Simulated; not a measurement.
Levels of theory for GaCl3 (C2/m)

All numbers come from a PAW code. The values are computed, non-magnetic, and not measurements.

GaCl3 (started from an entry of an open crystallographic database), relaxed with r2SCAN+rVV10. Ga is surrounded by 4 Cl at 2.11–2.30 Å; Cl is surrounded by 2 Ga at 2.30 Å; Cl is surrounded by 1 Ga at 2.13 Å; Cl is surrounded by 1 Ga at 2.11 Å.

Space group C2/m (No. 12). a = 11.911 Å, b = 6.747 Å, c = 6.958 Å, α = 90.00°, β = 125.68°, γ = 90.00°
```
atom  site  symmetry       x       y       z
  Ga    4i         m  0.6599  0.0000  0.0873
  Cl    4g         2  0.0000  0.2586  0.0000
  Cl    4i         m  0.1934  0.5000  0.8187
  Cl    4i         m  0.8235  0.0000  0.4501
```

Band edges at fixed r2SCAN+rVV10 geometry:
```csv
level,k mesh,gap (eV),kind,edges,least direct gap (eV)
PBE+SOC,6×6×6,4.11,indirect,"(0.083, 0.083, 0.115) → Γ",4.11
r2SCAN,6×6×6,4.74,indirect,"(0.083, 0.083, 0.115) → Γ",4.76
HSE06,4×4×4,5.62,indirect,"(0.083, 0.083, 0.115) → Γ",5.62
PBE0,4×4×4,6.36,indirect,"(0.083, 0.083, 0.115) → Γ",6.37
```
Wave cutoffs: 420 eV, 500 eV (r2SCAN).
Points off the special ones are mesh points or PBE's searched band edges, reused at the other levels. PBE's own run along the path (4.12 eV) came before the search for the edges and missed one, so it isn't listed.

The HSE06 gap is indirect, 5.617 eV (k = (0.083, 0.083, 0.115) to Γ), below the direct gap of 5.624 eV at Γ. Least and direct gap differ so little that the kind isn't settled.

Direct and least gap lie within 0.04 eV at some levels, so the kind of gap isn't settled.

r2SCAN (ground state on 4×4×4): The electronic dielectric tensor ε∞ is a tensor with principal values 2.55, 2.70, 2.82. Born charges, averaged over directions: Ga +2.46, Cl -0.89 to -0.75 e. The program notes that the ground state's band table doesn't vouch for all the bands that the response reads.

Only the levels marked +SOC include spin-orbit coupling.

Coordinates of k points refer to the reciprocal vectors of the primitive cell of the runs.

Cost: 8 timed runs behind this (inputs of 8 atoms) needed 18 s to 1.8 min of wall time each (median 45 s), on 2 threads of AMD EPYC 7R13 (Zen 3), plus one NVIDIA H100 GPU for 4 of the runs. Of these: PBE band structure, 18 s on 2 threads; r2SCAN single point, 28 s on 2 threads; PBE0 single point, 81 s on one NVIDIA H100 GPU, with 2 threads; HSE06 single point, 88 s on one NVIDIA H100 GPU, with 2 threads; r2SCAN+rVV10 relaxation, 1.8 min on 2 threads. Each time covers all that its run computed. The hosts were shared, so the times are rough. The program was a development build.
